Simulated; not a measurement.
Choice of functional: InRh

```
In Rh
1.0
     3.19600    0.00000    0.00000
     0.00000    3.19600    0.00000
     0.00000    0.00000    3.19600
In Rh
1 1
Direct
  0.50000 0.50000 0.50000
  0.00000 0.00000 0.00000
```

Atoms are numbered in the order listed.

The cell comes from COD entry 1539275, which wasn't checked; take it as a given geometry.

No spin–orbit coupling, which matters for the heavy atoms here.

One fixed cell is solved with several functionals by all-electron LAPW, scalar-relativistically. A positive pressure means that the functional wants a larger cell.

Numerical set-up: a Γ-centred 10×10×10 k mesh, Fermi–Dirac smearing of 0.03 eV, basis error target 1 meV/atom, no spin polarisation.

Question: One of the runs gave P (GPa) = -1.07, lowest level at Γ above −25 eV, from the valence-band top or, without a gap, the Fermi level (eV) = -14.97. Which setting was it?
A. PBEsol
B. PBE
C. r²SCAN
D. LDA

Answer: A. The full set:
| setting | P (GPa) | lowest level at Γ above −25 eV, from the valence-band top or, without a gap, the Fermi level (eV) |
| --- | --- | --- |
| PBE | 6.40 | -15.08 |
| LDA | -5.75 | -14.97 |
| PBEsol | -1.07 | -14.97 |
| r²SCAN | 1.45 | -15.71 |

Cost: 4 timed runs behind this (inputs of 2 atoms) took 24 to 41 s of wall time each, on one thread (processor not recorded). The program was a development build.
